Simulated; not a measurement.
# TiNi (P4/nmm) in the unnamed code: settings compared, part 2 of 3

The unnamed code. Earlier steps stand in the parts before.

## Step 4: Projected density of states, r2SCAN, collinear spin, ferromagnetic start

The input, input.yaml:

```yaml
crystal:
  lattice:
    - [3.821946, 0.0, 0.0]
    - [0.0, 3.821946, 0.0]
    - [0.0, 0.0, 3.63625]
  atoms:
    - { symbol: Ni, position: [0.0, 0.0, 0.0], spin: 1.0 }
    - { symbol: Ni, position: [0.5, 0.5, 0.0], spin: 1.0 }
    - { symbol: Ti, position: [0.5, 0.0, 0.519199], spin: 1.0 }
    - { symbol: Ti, position: [0.0, 0.5, 0.480801], spin: 1.0 }
hamiltonian:
  xc: r2scan
  pseudopotentials: { kind: paw }
magnetization:
  spin_polarized: true
kpoints:
  mp_grid: { grid: [4, 4, 4] }
scf:
  occupations: { method: fermi_dirac, width: 0.05 }
  n_extra_bands: 10
output:
  forces: true
  stress: true
  eigenvalues: true
  dos: { projected: true, de: 0.05, nscf_kmesh: { grid: [6, 6, 6] } }
  write_density: true
  write_potential: true
  elf: true
  volumetric_format: npy
```

The run is started by

```console
dft run input.yaml --threads 2 --pin off --max-ram 5632MiB --backend cpu --events-out ev --progress --plain --runs-dir out
```

It took 19 s on 2 threads of Intel Xeon Platinum 8259CL at 2.50GHz (Skylake/Cascade Lake), shared host; peak memory 0.77 GiB.

The run converged. Its results:

```
Free energy                          : -16700.5625 eV
Pressure                             : -1.2 GPa
Largest force                        : 0.110 eV/Å
Band gap on the k mesh               : none (metal or under the smearing width)
Net moment                           : 1.19 μB per cell
Absolute moment                      : 1.31 μB per cell
Site moments                         : Ni +0.21; Ti +0.34 μB
Density of states at the Fermi level : 4.25 states/eV per cell
```

Forces in eV/Å, atoms in the order of the input:
```
Ni   0.000  0.000  0.000
Ni   0.000  0.000  0.000
Ti   0.000  0.000 -0.110
Ti   0.000  0.000  0.110
```

Stress tensor (GPa, compression positive):
```
 0.48  0.00  0.00
 0.00  0.48  0.00
 0.00  0.00 -4.61
```

Levels at points of the mesh, in eV from the Fermi level:
Spin up:
```csv
k point,band 27,band 28,band 29,band 30,band 31,band 32,band 33,band 34
"(0.00, 0.00, 0.00)",-0.92,-0.72,0.13,0.62,2.17,2.17,2.38,2.44
"(0.00, 0.00, -0.50)",-1.57,-1.49,-1.42,-1.42,-1.17,-0.92,1.81,2.12
"(0.00, -0.50, 0.00)",-1.75,-1.75,0.55,0.55,0.60,0.60,1.28,1.28
"(0.00, -0.50, -0.50)",-1.79,-1.79,-1.51,-1.51,0.66,0.66,1.19,1.19
"(-0.50, -0.50, 0.00)",-1.53,-1.53,-0.88,-0.88,-0.49,-0.49,0.44,0.44
"(-0.50, -0.50, -0.50)",-0.32,-0.32,-0.16,-0.16,0.12,0.12,0.53,0.53
```
Spin down:
| k point | band 27 | band 28 | band 29 | band 30 | band 31 | band 32 | band 33 | band 34 |
| --- | --- | --- | --- | --- | --- | --- | --- | --- |
| (0.00, 0.00, 0.00) | -0.13 | 0.41 | 0.43 | 1.11 | 2.48 | 2.48 | 2.49 | 2.49 |
| (0.00, 0.00, -0.50) | -1.28 | -1.28 | -1.24 | -1.11 | -0.32 | -0.13 | 2.17 | 2.40 |
| (0.00, -0.50, 0.00) | -1.66 | -1.66 | 0.86 | 0.86 | 1.55 | 1.55 | 1.58 | 1.58 |
| (0.00, -0.50, -0.50) | -1.53 | -1.53 | -1.36 | -1.36 | 1.23 | 1.23 | 2.03 | 2.03 |
| (-0.50, -0.50, 0.00) | -1.32 | -1.32 | -0.67 | -0.67 | 0.26 | 0.26 | 0.93 | 0.93 |
| (-0.50, -0.50, -0.50) | -0.11 | -0.11 | 0.28 | 0.28 | 0.63 | 0.63 | 0.81 | 0.81 |

States per cell in windows of 1 eV (zero at the Fermi level; states under -8 eV left out):
```tsv
from (eV)	up	down	Ni 3d up	Ni 3d down	Ti 3d up	Ti 3d down	Ti 4s up	Ti 4s down
-8.0	0.08	0.08	0.00	0.00	0.00	0.00	0.04	0.04
-7.0	0.21	0.21	0.00	0.00	0.01	0.01	0.10	0.09
-6.0	0.39	0.38	0.03	0.02	0.04	0.03	0.13	0.12
-5.0	1.00	0.84	0.25	0.16	0.27	0.22	0.16	0.14
-4.0	3.17	2.35	2.14	1.42	0.66	0.53	0.20	0.22
-3.0	4.39	4.10	3.67	3.35	0.50	0.55	0.04	0.05
-2.0	3.09	3.94	2.27	3.13	0.54	0.49	0.12	0.11
-1.0	2.25	1.48	0.63	0.53	1.39	0.69	0.08	0.10
0.0	2.01	2.29	0.45	0.61	1.30	1.47	0.04	0.04
1.0	1.31	1.79	0.16	0.32	1.05	1.31	0.03	0.02
2.0	3.23	2.74	0.22	0.19	2.75	2.33	0.08	0.06
3.0	0.97	1.71	0.05	0.11	0.69	1.33	0.07	0.09
4.0	0.57	0.54	0.02	0.02	0.22	0.27	0.07	0.04
5.0	0.80	0.76	0.02	0.02	0.23	0.28	0.13	0.11
6.0	0.43	0.60	0.01	0.01	0.07	0.15	0.04	0.07
7.0	0.09	0.17	0.00	0.00	0.01	0.02	0.01	0.01
```

Caveat: the k mesh is coarse (spacing up to 0.43 Å⁻¹), so the values aren't converged; the magnetic or orbital state may not be the lowest; the PAW data sets come from PBE, with cores solved anew for the run's functional, which leaves a small shift of forces and pressure; the density of states is complete only up to the lowest level of the last band computed.

## Step 5: Projected density of states, HSE06, collinear spin, ferromagnetic start

input.yaml: that of step 4 with these lines changed.

```diff
@@ -11,3 +11,3 @@
 hamiltonian:
-  xc: r2scan
+  xc: hse06
   pseudopotentials: { kind: paw }
@@ -24,6 +24,2 @@
   eigenvalues: true
-  dos: { projected: true, de: 0.05, nscf_kmesh: { grid: [6, 6, 6] } }
-  write_density: true
-  write_potential: true
-  elf: true
-  volumetric_format: npy
+  dos: { projected: true, de: 0.05 }
```

Potentials or basis: unnamed-code PAW.

The run is started by

```console
dft run input.yaml --threads 2 --pin off --max-ram 5632MiB --backend cpu --events-out ev --progress --plain --runs-dir out
```

Standard output:

```text
Warning: output.stress: scf.convergence.dr2_threshold = 1e-7 eV (the SCF's general default) is looser than the 4e-10 eV advised for a printed stress (1e-10 eV for each atom of the cell: 4). What an SCF threshold leaves in a stress goes as its square root, and in the free energy as the threshold itself, and one threshold admits the most on a small cell: of the crystals measured, under no hybrid functional and no lock of the moments, on runs that ended without the residual-converged pass, on stresses that held no estimate of that error, the worst erred by over 100 MPa in a component at 1e-7 eV an atom and by under 5 at 1e-10. Set scf.convergence.dr2_threshold to 4e-10 eV or tighter. The threshold is an SCF's pass mark: one that does not reach it within its budget of iterations ends unconverged, or closes short of it on a stop that the run arms, and scf.convergence.dr2_threshold's page says what that costs each kind of run
Warning: output.stress: scf.exx.energy_threshold = 1e-6 eV is looser than the 4e-8 eV advised for a stress under a hybrid functional (1e-8 eV for each atom of the cell: 4). Every SCF of the exchange loop can meet its threshold on dr2 while the loop round them stops early: no threshold on dr2 bounds what that leaves in the stress. Set scf.exx.energy_threshold to 4e-8 eV or tighter. The threshold is the loop's pass mark: a loop that does not reach it within its budget of cycles ends unconverged, and scf.exx.energy_threshold's page has the law
Warning: RAYON_NUM_THREADS=2 ignored (pool sized by the plan → 2); use --threads N
scf.n_extra_bands = 10 over 30 filled bands (N_el = 60.0): the run solves 40 bands
Engine: dft, x86_64-unknown-linux-gnu
Pseudopotentials: kind: paw
Pseudopotential: Ni, paw, valence charge 18, recommended cutoff 420 eV (normal), Ni.paw
Pseudopotential: Ti, paw, valence charge 12, recommended cutoff 420 eV (normal), Ti.paw
Functional definition: HSE06
  parameter a = 0.25
  parameter omega = 0.11/bohr
  exchange = pbe_x - a*pbe_x_sr(omega) + a*exact_x_sr(omega)
  correlation = pbe_c
Crystal: 4 atoms, lattice volume = 53.116 Å³
Basis set: ecut = 420 eV, 1029 PW (Γ), exchange–correlation on 54×54×50 points (8 copies of the dense FFT grid, shifted against one another)
Bands: 40, of which v1, the nominal top of the filled ones, is band 30 counted from 1 (29 counted from 0)
Symmetry: 16 space group operations
Space group: P4/nmm (ITA 129), of the structure as read, at distance tolerance 3.8e-5 Å
Magnetic group: BNS 129.411 (UNI 1071), of the structure as read, at distance tolerance 3.8e-5 Å
k-points: 18 of 64
Non-local potential: Ni, projectors of the file, l = 0: 3, l = 1: 2, l = 2: 3, l = 3: 1
Non-local potential: Ti, projectors of the file, l = 0: 3, l = 1: 2, l = 2: 3, l = 3: 1
PAW form: soft (Blöchl's): semilocal exchange-correlation on the pseudo side does not see the compensation charge
PAW frozen core: Ni, regenerated for the run's functional, and the local potential with it (the file was generated under x = pbe(κ = 0.804, μ = 0.2195149727645171), c = pbe(β = 0.06672455060314922))
PAW frozen core: Ti, regenerated for the run's functional, and the local potential with it (the file was generated under x = pbe(κ = 0.804, μ = 0.2195149727645171), c = pbe(β = 0.06672455060314922))
PAW one-centre angular grid: Ni, 590 points (default); XC on 96 Gauss nodes
PAW one-centre angular grid: Ti, 590 points (default); XC on 64 Gauss nodes
Initial density: superposition of atomic densities (chi_scale 0.1, normalization cell)
Starting moments: Σ|m| = 4 μB on 4 of 4 sites
Initial wavefunctions: pseudopotential atomic-orbital guess
Functional: x = pbe(κ = 0.804, μ = 0.2195149727645171), c = pbe(β = 0.06672455060314922), warm-up for x = pbe(κ = 0.804, μ = 0.2195149727645171) + 0.25 (exact − pbe) at short range (hse, ω = 0.20786987370883472 Å⁻¹), c = pbe(β = 0.06672455060314922); HSE06 as pw.x's `hse` composes it (authors' and Libxc's form: `xc: wpbeh`)
iter 1 solved again at ethr=2.05e-2 eV; its pass at ethr=1.00e-1 eV (dr2=1.23e1 eV) is discarded
SCF iter   1: F=—  HF=-16680.963644 eV  |F-HF|=—  |Δ(HF+E_count)|=         —  Δρ=1.25e-1 (↑8.24e-2 ↓1.25e-1)  dr2=1.24e1  dr2_m=3.09e0  M=1.043 μB ∫|m|=1.078 μB  β_m=0.30  ethr=2.05e-2  ⟨swp⟩=2.2  Hψ=6627  notcnv=0
[... 162 lines left out ...]
SCF iter   3: F=-16674.453358 eV  HF=-16674.453358 eV  |F-HF|=7.64e-11  |Δ(HF+E_count)|=  4.00e-11  Δρ=4.06e-7 (↑1.84e-7 ↓4.06e-7)  dr2=1.13e-10  dr2_m=2.25e-11  M=1.284 μB ∫|m|=2.057 μB  ethr=1.54e-12 (applied; sched 1.00e-12)  ⟨swp⟩=2.0  Hψ=2533  notcnv=0
SCF 6 converged in 3 iterations: F = -16674.453358 eV  dr2 = 1.13e-10
  Residual-converged pass: ⟨swp⟩=3.0  Hψ=3022  notcnv=0  max |occ|·‖R‖ = 2.7e-7 eV (tolerance 2.7e-7 eV)  dr2=1.09e-10  dr2_m=2.35e-11  dr2_onsite=2.84e-11  max |Δocc| = 2.8e-13
hybrid outer 5: dexx = +1.499e-10 eV, tail = 7.85e-10 eV, Δε = 2.96e-5 eV (about 5.37e-5 eV left of the loop's levels), ΔF = 1.97e-6 eV/Å (tail 3.38e-5)
this state was not tested for a lower state beside it, because the functional holds exact exchange (a hybrid, or Hartree-Fock), whose exchange loop this test does not read (fock_operator); the stability check (scf.self_checks: high) cannot read this state: a pseudopotential is PAW: the check reads norm-conserving sets alone
hybrid SCF converged: 5 outer / 90 inner (+24 warm-up), last move |dexx| = 1.50e-10 eV, tail = 7.85e-10 eV
Magnetization: 1.2839 μB (30.6420 up, 29.3580 down)
Absolute magnetization: 2.0667 μB (∫|ρ↑−ρ↓|, with the PAW one-centre terms)
Spin contamination: 0.3349 ħ² per cell (⟨S²⟩ above its minimum at these occupations)
Per-site moments (μB) at R_I (Å): [(0.5588819493596033, 1.068400074672965), (0.5588819493596021, 1.068400074672965), (0.18399857343153905, 1.068400074672965), (0.18399857343153894, 1.068400074672965)]
Free energy (F): -16674.453358 eV
Frozen-core exchange: fock
Harris-Foulkes:  -16674.453358 eV  (|F-HF|=7.64e-11)
Internal energy: -16674.437742 eV  (E = F + TS)
E sigma→0 (E₀):  -16674.445550 eV
Entropy (-TS):   -0.015616 eV (-3.904 meV/atom)
Fermi energy:    16.051459 eV
--- Per-component energies (eV) ---
  E_band       = -1052.829072
  E_kinetic    = 1115.741085
  E_local      = -9172.778012  (includes V_loc(G=0)·N_el)
  E_nonlocal   = 1286.929891
  E_hartree    = 3879.828510
  E_xc         = -296.402127
  E_vxc        = -372.468921  (∫ρ·V_xc dr)
  E_exx        = -269.871896  (= α·E_x^exact, valence–valence)
  E_paw        = -5155.557326  (= ΣΔE_a)
  E_vpaw       = -1130.168430  (= ΣTr[D̂ρ^β])
  E_aug_tail   = 0.001229  (compensation charges beyond the density's cutoff)
  E_ewald      = -8061.552681
  E_core_change = -0.776415  (= ΣΔE_core)
  E_smearing   = -0.015616  (= −TS)
  E_closure    = 0.000000  (closes the sum)
  Σ components = -16674.453358   (vs F -16674.453358, Δ=-3.64e-12)
--- Forces (eV/Å), atoms counted from 1 ---
  atom   1  Ni     0.00000000     0.00000000     0.00000000
  atom   2  Ni     0.00000000     0.00000000    -0.00000000
  atom   3  Ti     0.00000000     0.00000000    -0.13615455
  atom   4  Ti     0.00000000     0.00000000     0.13615455
  max |Σ_I F_I| component: 0.00e0 eV/Å
--- Stress (GPa, compression-positive) ---
        4.534788       0.000000       0.000000
        0.000000       4.534788       0.000000
        0.000000       0.000000      -5.427052
  P = ⅓ Tr σ = 1.2142 GPa (12.142 kbar)
--- Band table (eV; the first three rows and the last of 36) ---
  k-point 0 ↑: bands = ["-93.4512", "-93.4429", "-52.4927", "-52.4927", "-52.4435", "-52.4435", "-51.8196", "-51.8117", "-45.6853", "-45.4874", "-20.5824", "-20.5824", "-20.2325", "-20.0648", "-19.9386", "-19.9386", "7.5624", "10.6793", "10.8826", "10.9744", "11.0321", "11.5720", "11.5720", "13.0586", "13.0586", "13.2176", "13.3757", "14.7064", "15.6448", "16.8442", "18.6365", "18.6365", "18.8739", "18.8739", "18.9257", "19.8188", "19.8188", "20.4976", "20.5366", "20.9254"]
  k-point 1 ↑: bands = ["-93.4512", "-93.4429", "-52.4924", "-52.4924", "-52.4435", "-52.4435", "-51.8203", "-51.8118", "-45.6815", "-45.4861", "-20.5799", "-20.5799", "-20.2694", "-20.0849", "-19.9383", "-19.9383", "8.4571", "10.8485", "11.1658", "11.2354", "11.6151", "11.8445", "11.8445", "13.1535", "13.1535", "13.2143", "13.3957", "14.4676", "14.9658", "15.2947", "15.9698", "15.9698", "18.9332", "19.3082", "19.3082", "19.6502", "20.4835", "20.9397", "22.1378", "22.1378"]
  k-point 2 ↑: bands = ["-93.4512", "-93.4428", "-52.4921", "-52.4921", "-52.4434", "-52.4434", "-51.8213", "-51.8122", "-45.6778", "-45.4850", "-20.5774", "-20.5774", "-20.3065", "-20.1050", "-19.9383", "-19.9383", "10.2297", "10.9829", "11.0419", "11.4852", "12.2771", "12.2771", "13.1142", "13.2103", "13.2562", "13.2562", "13.2803", "13.3747", "13.4452", "14.2048", "14.6281", "14.6281", "18.5752", "18.8480", "18.8480", "19.7625", "20.4294", "20.9538", "24.6802", "25.3328"]
  k-point 17 ↓: bands = ["-92.4473", "-92.4473", "-51.2345", "-51.2345", "-51.1909", "-51.1909", "-51.1202", "-51.1202", "-45.3558", "-45.3558", "-20.3260", "-20.3260", "-20.1410", "-20.1410", "-19.5474", "-19.5474", "11.3681", "11.3681", "11.6583", "11.6583", "12.9325", "12.9325", "13.6629", "13.6629", "13.7923", "13.7923", "15.7528", "15.7528", "16.6198", "16.6198", "17.2290", "17.2290", "17.7578", "17.7578", "19.2087", "19.2087", "19.8678", "19.8678", "20.3710", "20.3710"]
```

dos.tsv:

```text
# E-E_F[eV]	g_bin_mean(E)[states/eV]	N(E)	g_bin_mean_up(E)	g_bin_mean_dn(E)	N_up(E)	N_dn(E)
# format = dft-dos/2
# fermi_ev = 16.051460
# fermi_mp_grid = 4 4 4
# fermi_mp_shift = 0 0 0
# tetrahedron_fermi_ev = 16.128618
# g_bin_mean(E): the states in a bin one row spacing wide, centred on E, divided by that spacing. States that the method places at a single energy (under output.dos.method: tetrahedron, those of a tetrahedron whose four corners have one energy) are counted whole in the row whose bin holds that energy (on the edge of two bins, in the lower row). The sum of g_bin_mean over a run of rows, times the row spacing, is the number of states from half a spacing under the first of them to half a spacing over the last (a plain sum, not the trapezoid rule).
-110.002694	0.000000e0	0.000000e0	0.000000e0	0.000000e0	0.000000e0	0.000000e0
-109.952694	0.000000e0	0.000000e0	0.000000e0	0.000000e0	0.000000e0	0.000000e0
-109.902694	0.000000e0	0.000000e0	0.000000e0	0.000000e0	0.000000e0	0.000000e0
-109.852694	0.000000e0	0.000000e0	0.000000e0	0.000000e0	0.000000e0	0.000000e0
-109.802694	0.000000e0	0.000000e0	0.000000e0	0.000000e0	0.000000e0	0.000000e0
-109.752694	0.000000e0	0.000000e0	0.000000e0	0.000000e0	0.000000e0	0.000000e0
[... 2396 lines left out ...]
10.097306	0.000000e0	8.000000e1	0.000000e0	0.000000e0	4.000000e1	4.000000e1
10.147306	0.000000e0	8.000000e1	0.000000e0	0.000000e0	4.000000e1	4.000000e1
```

It took 2.2 min on 2 threads of Intel Xeon Platinum 8259CL at 2.50GHz (Skylake/Cascade Lake), shared host; peak memory 1.4 GiB.

Results:

```yaml
Free_energy: -16674.4534 eV
Pressure: 1.2 GPa
Largest_force: 0.136 eV/Å
Band_gap_on_the_k_mesh: none (metal or under the smearing width)
Net_moment: 1.28 μB per cell
Absolute_moment: 2.07 μB per cell
Site_moments: Ni +0.56; Ti +0.18 μB
Density_of_states_at_the_Fermi_level: 3.20 states/eV per cell
```

Forces on the atoms (eV/Å):
```
Ni   0.000  0.000  0.000
Ni   0.000  0.000  0.000
Ti   0.000  0.000 -0.136
Ti   0.000  0.000  0.136
```

Stress tensor (GPa, compression positive):
```
 4.53  0.00  0.00
 0.00  4.53  0.00
 0.00  0.00 -5.43
```

States per cell in windows of 1 eV (zero at the Fermi level; states under -8 eV left out):
```csv
from (eV),up,down,Ni 3d up,Ni 3d down,Ti 3d up,Ti 3d down,Ti 4s up,Ti 4s down
-8.0,0.12,0.15,0.00,0.00,0.00,0.00,0.06,0.07
-7.0,0.29,0.27,0.04,0.02,0.01,0.02,0.11,0.10
-6.0,1.38,0.53,0.75,0.08,0.15,0.07,0.18,0.14
-5.0,3.51,1.73,2.70,0.86,0.46,0.36,0.19,0.22
-4.0,4.67,3.27,4.15,2.51,0.33,0.53,0.04,0.08
-3.0,1.66,4.07,1.22,3.51,0.21,0.41,0.09,0.03
-2.0,1.06,1.96,0.26,0.95,0.58,0.57,0.10,0.16
-1.0,1.94,1.35,0.29,0.37,1.36,0.66,0.11,0.10
0.0,1.57,0.80,0.17,0.17,1.13,0.55,0.03,0.02
1.0,1.25,2.02,0.12,0.66,0.99,1.27,0.02,0.01
2.0,1.64,2.20,0.08,0.43,1.38,1.62,0.05,0.04
3.0,2.53,2.94,0.11,0.23,2.20,2.43,0.09,0.08
4.0,0.55,0.76,0.02,0.05,0.34,0.50,0.05,0.06
5.0,0.76,0.62,0.02,0.03,0.29,0.27,0.09,0.06
6.0,0.74,0.83,0.01,0.02,0.20,0.29,0.11,0.10
7.0,0.31,0.42,0.00,0.01,0.05,0.10,0.03,0.04
```

Caveat: the k mesh is coarse (spacing up to 0.43 Å⁻¹), so the values aren't converged, least of all with exact exchange; the magnetic or orbital state may not be the lowest; the PAW data sets come from PBE, with cores solved anew for the run's functional, which leaves a small shift of forces and pressure; the density of states is complete only up to the lowest level of the last band computed; the thresholds are loose for stress.

[end of part 2 of 3]
